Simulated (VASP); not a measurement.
Set up this calculation in VASP 6.6.1, as the native input.

```yaml
Task: single point
Functional: PBE
Potentials_or_basis: VASP PAW PBE potentials, release 64 (K_sv, S)
Cutoff: 520 eV
k_mesh: 6 × 6 × 1
Occupations: fermi-dirac, width 0.05 eV
Spin: no spin polarisation
Dipole_correction: yes
Further_INCAR_settings: ALGO = Normal; EDIFF = 1e-07; NBANDS = 46
```

The structure of K2S lies in POSCAR:

```
K2S
1.0
    5.2262262197      0.0000000000      0.0000000000
   -2.6131131099      4.5260446722      0.0000000000
    0.0000000000      0.0000000000     25.6679895990
K S
6 3
Direct
    0.0000000000      0.0000000000      0.2921927318
    0.3333333333      0.6666666667      0.3753156391
    0.6666666667      0.3333333333      0.4584385464
    0.0000000000      0.0000000000      0.5415614536
    0.3333333333      0.6666666667      0.6246843609
    0.6666666667      0.3333333333      0.7078072682
    0.6666666667      0.3333333333      0.3337541854
    0.3333333333      0.6666666667      0.5000000000
    0.0000000000      0.0000000000      0.6662458146
```

The cell isn't the ideal one: the (1 1 1) slab of K2S, cut from the database cell, not relaxed.

These files were run (other wordings do the same):

INCAR

```
SYSTEM = K2S
ALGO = Normal ; DIPOL = 0.5 0.5 0.500
EDIFF = 1E-7 ; ENCUT = 520
GGA = PE ; IDIPOL = 3
ISIF = 2 ; ISMEAR = -1
LASPH = .TRUE. ; LCHARG = .FALSE.
LDIPOL = .TRUE. ; LREAL = .FALSE.
LWAVE = .FALSE. ; NBANDS = 46
NELM = 80 ; PREC = Accurate
SIGMA = 0.05
```

KPOINTS

```
k-points
0
G
  6 6 1
  0 0 0
```

Potentials or basis: VASP PAW PBE potentials, release 64 (K_sv, S).

Launch:

```console
$ cat potpaw_PBE.64/K_sv/POTCAR potpaw_PBE.64/S/POTCAR > POTCAR
$ mpirun -np 1 vasp_std > vasp.out
```

Results of the run:

```yaml
Largest_force: 0.110 eV/Å
Band_gap_on_the_k_mesh: 2.07 eV, indirect (least direct gap 2.16 eV)
```

Wall time 4.1 min on 1 thread of Intel(R) Xeon(R) 6975P-C (Granite Rapids), with other jobs on the host, peak memory 0.69 GiB.
